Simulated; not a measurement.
# PdTe2 (Te2Pd-type): one cell under locks on the spin (series 3), part 2 of 3

Aim: hold or release the moments of PdTe2 (Te2Pd-type) in several ways at one fixed cell, and compare the energies. Cell and atoms stay fixed.

DFT LDA+U (U_eff = 7 eV on Pd d), plane waves, PAW.

## Step 4: Total moment locked, 8.00 μB per cell

The COD entry's cell or inner coordinates are ideal or old and differ from later refinements, so a difference from it is no clean test against experiment.

input.yaml reads:

```yaml
crystal:
  lattice:
    - [4.02799991, 0.0, 0.0]
    - [-2.01399995, 3.48835025, 5.11800006]
    - [0.0, 0.0, 10.23600012]
  atoms:
    - { symbol: Te, position: [0.3333333333, 0.6666666667, 0.7916666667] }
    - { symbol: Te, position: [0.6666666667, 0.3333333333, 0.2083333334] }
    - { symbol: Pd, position: [0.0, 0.0, 0.0], spin: 4.0 }
    - { symbol: Te, position: [0.3333333333, 0.6666666667, 0.2916666666] }
    - { symbol: Te, position: [0.6666666667, 0.3333333333, 0.7083333334] }
    - { symbol: Pd, position: [0.0, 0.0, 0.5], spin: 4.0 }
basis:
  ecutwfc: 420
  ecutrho_ratio: 4
kpoints:
  mp_grid: { grid: [6, 6, 6] }
hamiltonian:
  xc: lda
  hubbard:
    sites:
      - { site: 2, l: d, u_eff: 7.0, starting_ns: [{ spin: up, occupation_matrix: s2up }, { spin: down, occupation_matrix: s2down }] }
      - { site: 5, l: d, u_eff: 7.0, starting_ns: [{ spin: up, occupation_matrix: s5up }, { spin: down, occupation_matrix: s5down }] }
    occupation_matrices:
      s2up:
        matrix:
          - [0.97, 0.0, 0.0, 0.0, 0.0]
          - [0.0, 0.97, 0.0, 0.0, 0.0]
          - [0.0, 0.0, 0.97, 0.0, 0.0]
          - [0.0, 0.0, 0.0, 0.97, 0.0]
          - [0.0, 0.0, 0.0, 0.0, 0.97]
      s2down:
        matrix:
          - [0.02377, 0.0, 0.03843, -0.04573, 0.0]
          - [0.0, 0.02, 0.0, 0.0, 0.0]
          - [0.03843, 0.0, 0.41162, -0.46604, 0.0]
          - [-0.04573, 0.0, -0.46604, 0.57461, 0.0]
          - [0.0, 0.0, 0.0, 0.0, 0.02]
      s5up:
        matrix:
          - [0.97, 0.0, 0.0, 0.0, 0.0]
          - [0.0, 0.97, 0.0, 0.0, 0.0]
          - [0.0, 0.0, 0.97, 0.0, 0.0]
          - [0.0, 0.0, 0.0, 0.97, 0.0]
          - [0.0, 0.0, 0.0, 0.0, 0.97]
      s5down:
        matrix:
          - [0.02377, 0.0, 0.03843, -0.04573, 0.0]
          - [0.0, 0.02, 0.0, 0.0, 0.0]
          - [0.03843, 0.0, 0.41162, -0.46604, 0.0]
          - [-0.04573, 0.0, -0.46604, 0.57461, 0.0]
          - [0.0, 0.0, 0.0, 0.0, 0.02]
    ns_hold: { iters: 8 }
scf:
  occupations: { method: gaussian, width: 0.05 }
  lower_state_search: "off"
  max_iter: 150
output:
  forces: true
  stress: true
  eigenvalues: true
  populations: true
  hubbard: { sites: [{ site: 2, l: d }, { site: 5, l: d }] }
magnetization:
  spin_polarized: true
  initial_magnetization: 8.0
  spin_locking: { lock_magnetization: hard }
```

The typed matrices put 0.97 on the chosen orbitals and 0.02 on the others, and are held for 8 cycles. The lock stays on to the end, so the result is a constrained state.

Run with:

```sh
$ dft run input.yaml --threads 4 --pin off --max-ram 6144MiB --backend cpu --events-out ev --progress --plain --runs-dir out
```

The program printed:

```text
Warning: output.stress: scf.convergence.dr2_threshold = 1e-7 eV (the SCF's general default) is looser than the 6e-10 eV advised for a printed stress (1e-10 eV for each atom of the cell: 6). What an SCF threshold leaves in a stress goes as its square root, and in the free energy as the threshold itself, and one threshold admits the most on a small cell: of the crystals measured, under no hybrid functional and no lock of the moments, on runs that ended without the residual-converged pass, on stresses that held no estimate of that error, the worst erred by over 100 MPa in a component at 1e-7 eV an atom and by under 5 at 1e-10. Set scf.convergence.dr2_threshold to 6e-10 eV or tighter. The threshold is an SCF's pass mark: one that does not reach it within its budget of iterations ends unconverged, or closes short of it on a stop that the run arms, and scf.convergence.dr2_threshold's page says what that costs each kind of run
Warning: RAYON_NUM_THREADS=4 ignored (pool sized by the plan → 4); use --threads N
Te: projections on atomic orbitals take those of the free atom [Kr] 4d10 5s2 5p4, of charge +0.00 (hamiltonian.pseudopotentials.projection_atoms); the dataset's partial waves leave at most 7.8e-6 of an orbital's norm unspanned inside its sphere
Pd: projections on atomic orbitals take those of the free atom [Ar 3d10] 4s2 4p6 4d10, of charge +0.00 (hamiltonian.pseudopotentials.projection_atoms); the dataset's partial waves leave at most 1.0e-5 of an orbital's norm unspanned inside its sphere
Engine: dft, aarch64-unknown-linux-gnu
Pseudopotentials: kind: paw
Pseudopotential: Te, paw, valence charge 16, recommended cutoff 420 eV (normal), Te.paw
Pseudopotential: Pd, paw, valence charge 18, recommended cutoff 420 eV (normal), Pd.paw
Functional definition: SPW92
  exchange = slater_x
  correlation = pw_c
Crystal: 6 atoms, lattice volume = 143.827 Å³
Basis set: ecut = 420 eV, 2825 PW (Γ)
Bands: 65, of which v1, the nominal top of the filled ones, is band 50 counted from 1 (49 counted from 0)
Symmetry: 8 space group operations
Space group: P-3m1 (ITA 164), of the structure as read, at distance tolerance 5.2e-5 Å
Magnetic group: BNS 164.85 (UNI 1315), of the structure as read, at distance tolerance 5.2e-5 Å
k-points: 68 of 216
Non-local potential: Te, projectors of the file, l = 0: 2, l = 1: 2, l = 2: 2, l = 3: 2
Non-local potential: Pd, projectors of the file, l = 0: 2, l = 1: 2, l = 2: 2, l = 3: 1
PAW form: soft (Blöchl's): semilocal exchange-correlation on the pseudo side does not see the compensation charge
PAW frozen core: Te, regenerated for the run's functional, and the local potential with it (the file was generated under x = pbe(κ = 0.804, μ = 0.2195149727645171), c = pbe(β = 0.06672455060314922))
PAW frozen core: Pd, regenerated for the run's functional, and the local potential with it (the file was generated under x = pbe(κ = 0.804, μ = 0.2195149727645171), c = pbe(β = 0.06672455060314922))
PAW one-centre angular grid: Te, 590 points (default); XC on 64 Gauss nodes
PAW one-centre angular grid: Pd, 590 points (default); XC on 64 Gauss nodes
Initial density: superposition of atomic densities (chi_scale 0.1, normalization cell)
Starting moments: Σ|m| = 8 μB on 2 of 6 sites
Initial wavefunctions: pseudopotential atomic-orbital guess
Functional: x = slater, c = lda
SCF iter   1: F=—  HF=-40991.757339 eV  |F-HF|=—  |Δ(HF+E_count)|=         —  Δρ=1.29e-1 (↑1.29e-1 ↓8.49e-2)  dr2=1.07e2  dr2_m=2.41e0  M=8.000 μB ∫|m|=8.000 μB  β_m=0.30  ethr=3.10e-3  ⟨swp⟩=8.4  Hψ=38362  notcnv=0  defer=48
preconditioner: auto → Resta (q_TF=auto, 2.568 Å⁻¹)  ε∞=4.6  [insulator: Δε(μ)=0.368 eV  Ē_g=10.778 eV  σ=0.050 eV  W_gap=1.00  n_scr=46 (ndim 8)  ℏωp=20.5 eV  f_vac=0.008  D(μ)=0.00/eV (n_scr^D=0)  ε∞_Penn≈4.6]
spin=Collinear: Resta preconditioning applied to the charge; magnetization (m = ρ↑ − ρ↓) channel mixes plain (no charge-response kernel on spin).
SCF iter   2: F=—  HF=-40971.105647 eV  |F-HF|=—  |Δ(HF+E_count)|=    2.07e1  Δρ=6.86e-2 (↑6.86e-2 ↓3.90e-2)  dr2=1.04e1  dr2_m=2.64e0  M=8.000 μB ∫|m|=8.000 μB  β_m=0.37  ethr=3.10e-3  ⟨swp⟩=4.1  Hψ=20323  notcnv=0  defer=1044
preconditioner: auto → Kerker (q_TF=auto, 2.568 Å⁻¹)  [metal: Δε(μ)=0.008 eV  Ē_g=9.893 eV  σ=0.050 eV  W_gap=0.09  n_scr=46 (ndim 8)  ℏωp=20.5 eV  f_vac=0.011  D(μ)=7.62/eV (n_scr^D=70)]
spin=Collinear: Kerker preconditioning applied to the charge; magnetization (m = ρ↑ − ρ↓) channel mixes plain (no charge-response kernel on spin).
SCF iter   3: F=—  HF=-40971.162497 eV  |F-HF|=—  |Δ(HF+E_count)|=   5.69e-2  Δρ=8.37e-2 (↑3.26e-2 ↓8.37e-2)  dr2=5.68e0  dr2_m=4.21e0  M=8.000 μB ∫|m|=8.000 μB  β_m=0.69  ethr=3.10e-3  ⟨swp⟩=3.0  Hψ=14581  notcnv=0  defer=1067
SCF iter   4: F=—  HF=-40972.018996 eV  |F-HF|=—  |Δ(HF+E_count)|=   8.56e-1  Δρ=5.31e-2 (↑7.73e-3 ↓5.31e-2)  dr2=6.04e0  dr2_m=7.83e-1  M=8.000 μB ∫|m|=8.000 μB  β_m=0.59  ethr=3.10e-3  ⟨swp⟩=3.0  Hψ=18642  notcnv=0  defer=1057
SCF iter   5: F=—  HF=-40971.820758 eV  |F-HF|=—  |Δ(HF+E_count)|=   1.98e-1  Δρ=4.65e-2 (↑4.29e-3 ↓4.65e-2)  dr2=4.45e0  dr2_m=6.71e-1  M=8.000 μB ∫|m|=8.000 μB  β_m=0.79  ethr=3.10e-3  ⟨swp⟩=1.0  Hψ=9153  notcnv=0  defer=1060
SCF iter   6: F=—  HF=-40971.485294 eV  |F-HF|=—  |Δ(HF+E_count)|=   3.35e-1  Δρ=2.91e-2 (↑1.45e-3 ↓2.91e-2)  dr2=1.66e0  dr2_m=2.83e-1  M=8.000 μB ∫|m|=8.000 μB  β_m=0.90  ethr=3.10e-3  ⟨swp⟩=1.0  Hψ=7781  notcnv=0  defer=1060
SCF iter   7: F=—  HF=-40971.300434 eV  |F-HF|=—  |Δ(HF+E_count)|=   1.85e-1  Δρ=1.22e-3 (↑4.29e-4 ↓1.22e-3)  dr2=1.16e-3  dr2_m=5.45e-4  M=8.000 μB ∫|m|=8.000 μB  β_m=0.84  ethr=1.66e-3  ⟨swp⟩=2.0  Hψ=11240  notcnv=0  defer=1068
SCF iter   8: F=—  HF=-40971.301378 eV  |F-HF|=—  |Δ(HF+E_count)|=   9.45e-4  Δρ=1.10e-3 (↑1.14e-4 ↓1.10e-3)  dr2=2.06e-3  dr2_m=4.29e-4  M=8.000 μB ∫|m|=8.000 μB  β_m=0.84  ethr=1.16e-6  ⟨swp⟩=2.2  Hψ=15087  notcnv=0  defer=1068
SCF iter   9: F=—  HF=-40971.301153 eV  |F-HF|=—  |Δ(HF+E_count)|=   2.25e-4  Δρ=1.21e-4 (↑2.77e-5 ↓1.21e-4)  dr2=3.31e-5  dr2_m=4.53e-6  M=8.000 μB ∫|m|=8.000 μB  β_m=0.84  ethr=1.16e-6  ⟨swp⟩=2.0  Hψ=8931  notcnv=0  defer=1068
Mixer restart at iter 9: flushing history
[... 2 lines left out ...]
SCF iter  12: F=—  HF=-40987.430606 eV  |F-HF|=—  |Δ(HF+E_count)|=   1.24e-1  Δρ=5.10e-2 (↑4.75e-3 ↓5.10e-2)  dr2=6.80e0  dr2_m=9.43e-1  M=8.000 μB ∫|m|=8.000 μB  β_m=0.57  ethr=1.08e-8  ⟨swp⟩=5.6  Hψ=34453  notcnv=0  defer=1103
SCF iter  13: F=—  HF=-40987.383129 eV  |F-HF|=—  |Δ(HF+E_count)|=   4.75e-2  Δρ=1.41e-2 (↑2.95e-3 ↓1.41e-2)  dr2=7.85e-1  dr2_m=6.41e-2  M=8.000 μB ∫|m|=8.000 μB  β_m=0.84  ethr=1.08e-8  ⟨swp⟩=6.1  Hψ=36492  notcnv=0  defer=1110
SCF iter  14: F=—  HF=-40987.697209 eV  |F-HF|=—  |Δ(HF+E_count)|=   3.14e-1  Δρ=6.71e-3 (↑1.55e-3 ↓6.71e-3)  dr2=9.73e-2  dr2_m=1.22e-2  M=8.000 μB ∫|m|=8.000 μB  β_m=0.92  ethr=1.08e-8  ⟨swp⟩=5.8  Hψ=34709  notcnv=0  defer=1112
SCF iter  15: F=—  HF=-40987.688862 eV  |F-HF|=—  |Δ(HF+E_count)|=   8.35e-3  Δρ=5.43e-4 (↑5.43e-4 ↓5.43e-4)  dr2=4.17e-3  dr2_m=9.18e-5  M=8.000 μB ∫|m|=8.000 μB  β_m=0.96  ethr=1.08e-8  ⟨swp⟩=5.0  Hψ=28895  notcnv=0  defer=1111
SCF iter  16: F=—  HF=-40987.688409 eV  |F-HF|=—  |Δ(HF+E_count)|=   4.53e-4  Δρ=6.45e-4 (↑1.51e-4 ↓6.45e-4)  dr2=2.11e-3  dr2_m=1.03e-4  M=8.000 μB ∫|m|=8.000 μB  β_m=0.94  ethr=1.08e-8  ⟨swp⟩=3.1  Hψ=17276  notcnv=0  defer=1111
SCF iter  17: F=—  HF=-40987.688098 eV  |F-HF|=—  |Δ(HF+E_count)|=   3.11e-4  Δρ=3.14e-4 (↑4.50e-5 ↓3.14e-4)  dr2=2.89e-4  dr2_m=3.29e-5  M=8.000 μB ∫|m|=8.000 μB  β_m=0.97  ethr=1.08e-8  ⟨swp⟩=3.0  Hψ=17273  notcnv=0  defer=1111
SCF iter  18: F=—  HF=-40987.688101 eV  |F-HF|=—  |Δ(HF+E_count)|=   3.18e-6  Δρ=3.93e-5 (↑2.69e-5 ↓3.93e-5)  dr2=2.82e-6  dr2_m=9.03e-7  M=8.000 μB ∫|m|=8.000 μB  β_m=0.88  ethr=1.08e-8  ⟨swp⟩=3.0  Hψ=16420  notcnv=0  defer=1111
SCF iter  19: F=—  HF=-40987.688101 eV  |F-HF|=—  |Δ(HF+E_count)|=   3.58e-7  Δρ=1.00e-5 (↑8.39e-6 ↓1.00e-5)  dr2=8.01e-7  dr2_m=5.66e-9  M=8.000 μB ∫|m|=8.000 μB  β_m=0.93  ethr=2.82e-9  ⟨swp⟩=2.0  Hψ=13248  notcnv=0  defer=1111
SCF iter  20: F=—  HF=-40987.688101 eV  |F-HF|=—  |Δ(HF+E_count)|=   1.30e-7  Δρ=3.17e-6 (↑3.17e-6 ↓3.13e-6)  dr2=1.10e-7  dr2_m=9.58e-10  M=8.000 μB ∫|m|=8.000 μB  β_m=0.96  ethr=8.01e-10  ⟨swp⟩=2.0  Hψ=10282  notcnv=0  defer=1111
SCF iter  21: F=-40987.688101 eV  HF=-40987.688101 eV  |F-HF|=1.77e-8  |Δ(HF+E_count)|=   8.24e-9  Δρ=2.15e-6 (↑1.44e-6 ↓2.15e-6)  dr2=2.64e-8  dr2_m=3.12e-10  M=8.000 μB ∫|m|=8.000 μB  ethr=1.00e-10  ⟨swp⟩=11.7  Hψ=41199  notcnv=0
WARN: hamiltonian.hubbard: on 2 of 4 specified blocks the occupation matrix of this SCF's result fails the test of the specified filling. At site 2 ↓ (sites count from 0 in the list of atoms of the cell that this SCF solves) the least filled combination of the orbitals specified full has occupation 0.965, and the fullest combination of the orbitals specified empty has occupation 0.969; the filling counts as kept where the first is at least 0.75 and exceeds the second by more than 0.25. The same holds at site 5 ↓. The state of this SCF's result may not hold the specified filling, though these bounds can also misjudge a state that does. This warning does not say which state is lower in energy, or whether the specified filling is a self-consistent state at all; see hamiltonian.hubbard.sites[].starting_ns, Limitations, and scf.initial_density.shell_occupations in the input reference
SCF 1 converged in 21 iterations: F = -40987.688101 eV  dr2 = 2.64e-8
SCF converged after 21 iterations
Stability checked in part: among states of this total moment the steps that led to this state did not find it unstable. No probe was made; neither looks for a lower state of another moment (fixed_total_moment; see scf.lower_state_search)
Magnetization: 8.0000 μB (54.0000 up, 46.0000 down)
Absolute magnetization: 8.0054 μB (∫|ρ↑−ρ↓|, with the PAW one-centre terms)
Spin contamination: 0.0023 ħ² per cell (⟨S²⟩ above its minimum at these occupations)
Per-site moments (μB) at R_I (Å): [(0.8311309741456365, 1.0949044138587514), (0.8311309741456357, 1.0949044138587511), (0.6518932896032448, 1.0949044138587511), (0.8311309741456362, 1.0949044138587511), (0.8311309741456362, 1.0949044138587514), (0.6518932896032448, 1.0949044138587511)]
Free energy (F): -40987.688101 eV
Harris-Foulkes:  -40987.688101 eV  (|F-HF|=1.77e-8)
Internal energy: -40987.685589 eV  (E = F + TS)
E sigma→0 (E₀):  -40987.686845 eV
Entropy (-TS):   -0.002512 eV (-0.419 meV/atom)
Fermi energy:    12.661122 (↑ 15.117954, ↓ 10.613952) eV
--- Per-component energies (eV) ---
  E_band       = -1387.159150
  E_kinetic    = 1783.417714
  E_local      = -9763.773525  (includes V_loc(G=0)·N_el)
  E_nonlocal   = -766.315984
  E_hartree    = 5237.411472
  E_xc         = -837.704873
  E_vxc        = -851.411222  (∫ρ·V_xc dr)
  E_hubbard    = 3.160876  (on-site DFT+U / exact-exchange correction)
  E_vhub       = -59.964938  (the Hubbard potential's part of the band-sum identity)
  E_paw        = -25292.645902  (= ΣΔE_a)
  E_vpaw       = -2203.922146  (= ΣTr[D̂ρ^β])
  E_aug_tail   = -0.000305  (compensation charges beyond the density's cutoff)
  E_ewald      = -11355.311175
  E_core_change = 4.076112  (= ΣΔE_core)
  E_smearing   = -0.002512  (= −TS)
  E_closure    = -0.000000  (closes the sum)
  Σ components = -40987.688101   (vs F -40987.688101, Δ=0.00e0)
--- Specified on-site occupations, and those of the state reported ---
  electrons in the specified blocks: 11.8000 specified, 18.9391 found
  site 5 (l=d) ↓: largest change of an orbital's occupation 0.9489; electrons 1.0500 specified, 4.5100 found; spectral distance 1.7377
  site 2 (l=d) ↓: largest change of an orbital's occupation 0.9489; electrons 1.0500 specified, 4.5100 found; spectral distance 1.7377
  site 5 (l=d) ↑: largest change of an orbital's occupation 0.0247; electrons 4.8500 specified, 4.9595 found; spectral distance 0.0493
  site 2 (l=d) ↑: largest change of an orbital's occupation 0.0247; electrons 4.8500 specified, 4.9595 found; spectral distance 0.0493
--- Forces (eV/Å), atoms counted from 1 ---
  atom   1  Te    -0.00000000    -0.00509170     1.35754295
  atom   2  Te     0.00000000     0.00509170    -1.35754295
  atom   3  Pd     0.00000000     0.00000000     0.00000000
  atom   4  Te    -0.00000000    -0.00509170     1.35754295
  atom   5  Te     0.00000000     0.00509170    -1.35754295
  atom   6  Pd     0.00000000     0.00000000    -0.00000000
  max |Σ_I F_I| component: 8.67e-19 eV/Å
--- Stress (GPa, compression-positive) ---
       14.771949      -0.000000      -0.000000
       -0.000000      14.591197      -0.101209
       -0.000000      -0.101209      16.886442
  P = ⅓ Tr σ = 15.4165 GPa (154.165 kbar)
--- Band table (eV; the first three rows and the last of 136) ---
  k-point 0 ↑: bands = ["-71.0570", "-71.0569", "-36.9996", "-36.9984", "-36.9975", "-36.9964", "-36.8355", "-36.8353", "-24.4517", "-24.4499", "-24.4489", "-24.4432", "-24.4397", "-24.4379", "-24.4376", "-24.4373", "-24.4369", "-24.4344", "-24.4341", "-24.4290", "-24.4275", "-24.4217", "-24.4199", "-24.4170", "-24.4140", "-24.4131", "-24.4128", "-24.4126", "-1.3372", "0.0995", "0.9235", "2.0419", "4.8890", "5.1154", "5.1630", "5.1670", "5.5746", "6.5641", "6.5641", "6.7712", "6.8328", "6.9459", "7.3294", "8.1182", "8.9735", "10.2498", "12.0885", "12.2703", "12.2750", "12.4625", "12.9082", "12.9123", "13.4928", "14.1826", "15.5241", "17.2329", "17.8264", "17.9331", "18.9430", "18.9447", "19.5577", "21.0933", "22.1365", "22.3703", "22.3720"]
  k-point 1 ↑: bands = ["-71.0569", "-71.0569", "-36.9994", "-36.9984", "-36.9976", "-36.9966", "-36.8355", "-36.8353", "-24.4505", "-24.4493", "-24.4480", "-24.4431", "-24.4409", "-24.4399", "-24.4385", "-24.4362", "-24.4354", "-24.4350", "-24.4341", "-24.4288", "-24.4276", "-24.4212", "-24.4194", "-24.4169", "-24.4146", "-24.4139", "-24.4133", "-24.4123", "-1.2341", "0.1858", "0.6772", "1.8178", "5.0817", "5.1819", "5.2145", "5.3957", "5.5888", "6.4900", "6.5477", "6.5478", "6.7005", "6.9534", "7.8128", "8.2874", "9.0085", "10.2440", "11.6509", "11.6773", "11.7372", "12.5182", "12.7178", "13.5598", "13.7390", "14.0864", "16.0817", "17.0569", "17.8647", "18.3167", "18.8520", "18.9018", "19.7228", "21.1445", "21.4333", "21.6112", "21.9850"]
  k-point 2 ↑: bands = ["-71.0569", "-71.0569", "-36.9988", "-36.9982", "-36.9978", "-36.9972", "-36.8355", "-36.8354", "-24.4477", "-24.4474", "-24.4461", "-24.4437", "-24.4426", "-24.4420", "-24.4396", "-24.4369", "-24.4351", "-24.4342", "-24.4342", "-24.4315", "-24.4247", "-24.4207", "-24.4185", "-24.4168", "-24.4159", "-24.4152", "-24.4141", "-24.4127", "-0.9329", "0.1160", "0.4529", "1.3396", "5.2905", "5.3509", "5.3799", "5.5934", "5.8599", "6.1676", "6.5076", "6.5580", "6.5598", "6.8979", "8.6051", "8.8473", "9.1593", "10.3013", "10.7002", "10.8970", "10.9777", "11.4839", "13.3336", "14.0771", "14.1021", "14.1210", "17.1063", "17.1392", "17.8225", "18.4190", "18.8168", "19.0106", "20.1572", "20.4509", "20.6833", "20.7408", "21.4351"]
  k-point 67 ↓: bands = ["-70.5781", "-70.5781", "-36.5051", "-36.5051", "-36.5034", "-36.5034", "-36.3813", "-36.3813", "-24.2175", "-24.2167", "-24.2140", "-24.2136", "-24.2135", "-24.2115", "-24.2099", "-24.2075", "-24.2046", "-24.1955", "-24.1948", "-24.1942", "-24.1919", "-24.1876", "-24.1851", "-24.1761", "-24.1759", "-24.1739", "-24.1734", "-24.1727", "1.1041", "1.4191", "1.6556", "1.8848", "6.1197", "6.4459", "6.4900", "6.8087", "6.9920", "7.3507", "7.5841", "7.7468", "8.1904", "8.2286", "8.4394", "8.8179", "9.5726", "9.9355", "10.2433", "10.9167", "10.9347", "12.1365", "13.2905", "13.8968", "14.7536", "15.6458", "17.8458", "19.3466", "19.4262", "19.5823", "19.7859", "20.5803", "21.0993", "21.9933", "22.0408", "22.1350", "22.3086"]
Occupation matrices written to <dir>
--- Löwdin populations: 6 sites ---
  site symbol       q [e]    m [muB]
     0     Te     16.1169     1.7146
     1     Te     16.1169     1.7146
     2     Pd     17.4715     0.4493
     3     Te     16.1169     1.7146
     4     Te     16.1169     1.7146
     5     Pd     17.4715     0.4493
  spilling = 0.005893 (of n_electrons = 100.000000)
--- Occupation matrices: 2 shells (run DFT+U table (all-electron-ortho-atomic); ε = 1.51e-3) ---
  Pd2 d_4D: site group D3d (-3m); on the run's cell C2h (2/m)
  Pd2 d_4D up     Tr n = 4.9595  λ = 0.989 0.989 0.994 0.994 0.995  [2× xy 0.38 Eg(1.00)/Ag(0.50) | 3× z2 0.33 Eg(0.67)/Ag(0.67)]
  Pd2 d_4D dn     Tr n = 4.5100  λ = 0.805 0.807 0.964 0.965 0.969  [xz 0.55 Eg(1.00)/Bg(1.00) | yz 0.55 Eg(1.00)/Ag(1.00) | 2× x2-y2 0.27 Eg(1.00)/Ag(0.50) | z2 1.00 A1g(1.00)/Ag(1.00)]
  specified occupation → Pd2 d_4D up: matrix, ‖Δ‖_F = 0.0493, Tr Δ = -0.1095, displaced = 0.0548, d_λ = 0.0493; orbital distance = 0.0000
  specified occupation → Pd2 d_4D dn: matrix, ‖Δ‖_F = 1.7402, Tr Δ = -3.4600, displaced = 1.7355, d_λ = 1.7377; orbital distance = 1.4040
  Pd5 d_4D: site group D3d (-3m); on the run's cell C2h (2/m)
  Pd5 d_4D up     Tr n = 4.9595  λ = 0.989 0.989 0.994 0.994 0.995  [2× xy 0.38 Eg(1.00)/Ag(0.50) | 3× z2 0.33 Eg(0.67)/Ag(0.67)]
  Pd5 d_4D dn     Tr n = 4.5100  λ = 0.805 0.807 0.964 0.965 0.969  [xz 0.55 Eg(1.00)/Bg(1.00) | yz 0.55 Eg(1.00)/Ag(1.00) | 2× x2-y2 0.27 Eg(1.00)/Ag(0.50) | z2 1.00 A1g(1.00)/Ag(1.00)]
  specified occupation → Pd5 d_4D up: matrix, ‖Δ‖_F = 0.0493, Tr Δ = -0.1095, displaced = 0.0548, d_λ = 0.0493; orbital distance = 0.0000
  specified occupation → Pd5 d_4D dn: matrix, ‖Δ‖_F = 1.7402, Tr Δ = -3.4600, displaced = 1.7355, d_λ = 1.7377; orbital distance = 1.4040
  Tr n, λ and their labels are of the run-group-symmetrised matrices; stabiliser: 8 of 16 elements of G0×{1,Θ} (closed), max defect 1.4e-15 at τ = 3.2e-4
```

Wall time 51 s (4 threads of Arm Neoverse V1, shared host); peak memory 1.3 GiB.

End state: no gap, pressure 15.4 GPa, moments in spheres Te 0.83; Pd 0.65 μB, largest force component 1.36 eV/Å, 8 symmetry operations imposed. The program reports that the typed filling wasn't kept.

The shells' filling, with natural orbitals sorted by occupation:

```tsv
shell	channel	electrons	over 0.8	0.2 to 0.8	under 0.2
Pd 4d (atom 3)	up	4.96	5	0	0
Pd 4d (atom 3)	down	4.51	5	0	0
```

(Continued in part 3 of 3.)
